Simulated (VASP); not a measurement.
Crystal: NaTiO2.

```
CELL_PARAMETERS angstrom
1.50659 0.86983 5.39905
-1.50659 0.86983 5.39905
0.00000 -1.73966 5.39905
ATOMIC_POSITIONS crystal
Ti 0.50000 0.50000 0.50000
Na 0.00000 0.00000 0.00000
O 0.23620 0.23620 0.23620
O 0.76380 0.76380 0.76380
```

The cell comes from a database or a generator and needn't be the stable form of this composition.

Base run:

```yaml
Program: VASP 6.6.1
Functional: PBE
Potentials_or_basis: VASP PAW PBE potentials, release 64 (Ti, Na, O)
Cutoff: 900 eV
k_mesh: 7 × 7 × 7
Occupations: fermi-dirac, width 0.05 eV
Spin: no spin polarisation
```

Its results: pressure 1.6 GPa; largest force 0.450 eV/Å.

The run is repeated on the same cell with these changes: potentials or basis from VASP PAW PBE potentials, release 64 (Ti, Na, O) to VASP PAW PBE potentials, release 64 (Ti_sv, Na_pv, O); valence electrons from 17 to 31. What comes out?

Pressure 2.5 GPa; largest force 0.217 eV/Å.

Caveats: an odd number of electrons without spin polarisation forces a metal; a magnetic or distorted state may lie lower.

Time and hardware: of two timed runs behind this (PBE band structure; inputs of 4 atoms), the shorter took 6.6 min of wall time and the longer 13 min, on one MPI rank of Intel Xeon Platinum 8375C (Ice Lake). Launch command: `mpirun -np 1 vasp_std > vasp.out`. The hosts were shared, so the times are rough.
